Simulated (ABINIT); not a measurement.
MgSe:

```
Se Mg
1.0
     0.00000    2.96893    2.96893
     2.96893    0.00000    2.96893
     2.96893    2.96893    0.00000
Se Mg
1 1
Direct
  0.75000 0.75000 0.75000
  0.00000 0.00000 0.00000
```

The cell comes from a database or a generator and needn't be the stable form of this composition.

Base run:

```yaml
Program: ABINIT 10.8.3 (patched build)
Functional: LDA
Potentials_or_basis: JTH PAW LDA v2.0
Cutoff: 517 eV
k_mesh: 8 × 8 × 8
Occupations: fermi-dirac, width 0.05 eV
Spin: no spin polarisation
```

Its results: band gap on the k mesh 2.40 eV, direct.

**Question.** The run is repeated on the same cell with these changes: functional from LDA to TB-mBJ; cutoff from 517 eV to 626 eV; fine-grid cutoff from 1034.03 eV to 1224.51 eV. What comes out?

**Answer.** Band gap on the k mesh 4.19 eV, direct.

Caveats: the constant c of TB-mBJ comes from the pseudo density here, which moves gaps by up to 0.3 eV between sets of potentials (some runs).

Not every run made on this cell is shown here.

Wall time of the runs with 2 atoms in the input: LDA band structure, 52 s; TB-mBJ band structure, 8.1 min. They ran on one thread of Arm Neoverse V1. Launch command: `abinit run.abi > log 2>&1`. The times give a sense of scale, and aren't a controlled comparison. The hosts were shared with other jobs.
